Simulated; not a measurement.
**CdAu: a single-point run**

Aim: a sound single-point run of CdAu. The structure is shown as the input types it.

Method: DFT, PBEsol, all-electron LAPW, scalar-relativistic.

## (1) The starting structure

It takes space group Pm-3m (No. 221, cubic). Conventional cell: a = 3.361 Å, b = 3.361 Å, c = 3.361 Å, α = 90.00°, β = 90.00°, γ = 90.00°. Around Cd (site symmetry m-3m) lie 8 Au at 2.91 Å. Au (site symmetry m-3m) is surrounded by 8 Cd at 2.91 Å.

Structure file:

```
CELL_PARAMETERS angstrom
3.36096 0.00000 0.00000
0.00000 3.36096 0.00000
0.00000 0.00000 3.36096
ATOMIC_POSITIONS crystal
Cd 0.00000 0.00000 0.00000
Au 0.50000 0.50000 0.50000
```

## (2) Input and run

input.yaml reads:

```yaml
crystal:
  lattice:
    - [3.36095728, 0.0, 0.0]
    - [0.0, 3.36095728, 0.0]
    - [0.0, 0.0, 3.36095728]
  atoms:
    - { symbol: Cd, position: [0.0, 0.0, 0.0] }
    - { symbol: Au, position: [0.5, 0.5, 0.5] }
kpoints:
  mp_grid: { grid: [11, 10, 12] }
  band_path:
    path:
      - [0.0, 0.0, 0.0]
      - [0.0, 0.5, 0.0]
      - [0.5, 0.5, 0.0]
      - [0.0, 0.0, 0.0]
      - [0.5, 0.5, 0.5]
      - [0.0, 0.5, 0.0]
      - [0.5, 0.5, 0.5]
      - [0.5, 0.5, 0.0]
    npoints: 14
scf:
  occupations: { method: fermi_dirac, width: 0.05 }
  max_iter: 50
hamiltonian:
  xc: pbesol
  pseudopotentials: { kind: all_electron, lapw: { basis_error: 0.001 } }
output:
  forces: true
  stress: true
  eigenvalues: true
  populations: true
```

Launch:

```sh
dft run input.yaml --threads 1 --pin off --max-ram 2048MiB --backend cpu --events-out ev --progress --plain --runs-dir out
```

Q: Will this input give a usable result? If not, why, and what should change?

The run converged and reported no error, with warnings (symmetry narrowed by mesh). Its log warns: «crystal.symmetry: narrowed to the stabiliser of the k-point mesh — unitary ops 48 → 8; excluded 40 operations that carry a point of the 11×10×12 mesh (shift [0, 0 ...»

Look at the input: kpoints.mp_grid.grid is [11, 10, 12]. Unequal divisions along equivalent axes break the crystal's symmetry in the sampling.

To check: set kpoints.mp_grid.grid to [11, 11, 11].

Time and hardware: of two timed runs behind this (inputs of 2 atoms), the shorter took 34 s of wall time and the longer 1.8 min, on one thread of Intel Xeon Platinum 8259CL (Skylake/Cascade Lake). The hosts were shared, and the program was a development build.
